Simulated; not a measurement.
# BiPbIO2: single point with PBE

BiPbIO2:

```
CELL_PARAMETERS angstrom
-2.03673 2.03673 6.94164
2.03673 -2.03673 6.94164
2.03673 2.03673 -6.94164
ATOMIC_POSITIONS crystal
Bi 0.34338 0.34059 0.01352
Pb 0.66098 0.66208 0.00317
I 0.99456 0.99447 0.00181
O 0.25899 0.74728 0.48785
O 0.74738 0.25911 0.48941
```

The cell comes from a database or a generator and needn't be the stable form of this composition.

The cell isn't the ideal one: atoms moved at random, drawn with an rms of 0.05 Å.

```json
{
 "Program": "unnamed code",
 "Task": "single point",
 "Functional": "PBE",
 "Potentials or basis": "built-in PAW",
 "Cutoff": "420 eV (not typed: the program's choice for these potentials)",
 "k mesh": "9 × 9 × 9",
 "Occupations": "fermi-dirac, width 0.05 eV",
 "Spin": "no spin polarisation"
}
```

| Item | Value |
| --- | --- |
| Pressure | 0.3 GPa |
| Largest force | 0.414 eV/Å |
| Band gap on the k mesh | 1.80 eV, indirect (least direct gap 2.23 eV) |

Forces in eV/Å, atoms in the order of the input:
```
Bi  -0.144 -0.172  0.063
Pb  -0.041 -0.019  0.325
I   -0.031 -0.033  0.038
O    0.329 -0.086 -0.237
O   -0.113  0.310 -0.188
```

Stress tensor (GPa, compression positive):
```
 0.32 -0.05 -0.31
-0.05  0.23 -0.39
-0.31 -0.39  0.31
```

Levels at points of the mesh, in eV from the valence-band top:
| k point | band 25 | band 26 | band 27 | band 28 | band 29 | band 30 | band 31 | band 32 | band 33 | band 34 |
| --- | --- | --- | --- | --- | --- | --- | --- | --- | --- | --- |
| (0.00, 0.00, 0.00) | -1.40 | -1.39 | -0.56 | -0.52 | -0.43 | 1.80 | 4.49 | 5.30 | 5.33 | 6.04 |

Wall time 54 s on 2 threads of INTEL(R) XEON(R) PLATINUM 8581C CPU @ 2.30GHz (Emerald Rapids), with other jobs on the host, peak memory 1.3 GiB.

Caveat: odd divisions of the mesh miss points on the zone boundary, where band edges often lie, so the gap on the mesh can be too wide; spin-orbit coupling is left out, which as a rule narrows the gap of such compounds by several tenths of an eV. A k mesh can miss the band edges.
